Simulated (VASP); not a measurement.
SnSb under changes of volume

One of the cells (29.369 Å³/atom); the others are scaled copies at fixed shape and fractional positions:

```
Sb Sn
1.0
     0.00000    3.08530    3.08530
     3.08530    0.00000    3.08530
     3.08530    3.08530    0.00000
Sb Sn
1 1
Direct
  0.50000 0.50000 0.50000
  0.00000 0.00000 0.00000
```

Measurements of this composition are mostly on another form, of space group No. 166.

| Property | Result |
| --- | --- |
| Program | VASP 6.6.1 |
| Functional | PBE |
| Potentials or basis | VASP PAW PBE potentials, release 64 (Sb, Sn_d) |
| Cutoff | 520 eV |
| k mesh | 8 × 8 × 8 |
| Occupations | fermi-dirac, width 0.05 eV |
| Spin | no spin polarisation |

| volume (Å³/atom) | energy over the lowest point (meV/atom) | pressure (GPa) |
| --- | --- | --- |
| 27.066 | 41.64 | 5.7 |
| 27.642 | ? | ? |
| 28.217 | 11.30 | 2.8 |
| 29.369 | 0.00 | 0.5 |
| 29.945 | 0.15 | -0.5 |
| 30.521 | 3.58 | -1.4 |

**Question.** What does the run at 27.642 Å³/atom give?

**Answer.** Energy over the lowest point 23.79 meV/atom; pressure 4.2 GPa.

Worked out: A Birch-Murnaghan fit of order 3 (a polynomial in V^(-2/3)) to the other rows has its minimum at 29.63 Å³/atom with B0 = V·E''(V) = 50 GPa and B' = 5.4. It gives 23.77 meV/atom at 27.642 Å³/atom, against the run's 23.79, and -dE/dV = 4.2 GPa, against 4.2.

Energies are extrapolated to zero smearing.

Cost: 6 timed runs behind this (PBE equation of state; inputs of 2 atoms) took 19 to 32 s of wall time each (median 21 s), on one MPI rank of Intel Xeon Platinum 8488C (Sapphire Rapids). Launch command: `mpirun -np 1 vasp_std > vasp.out`. The hosts were shared with other jobs, which can slow a run.
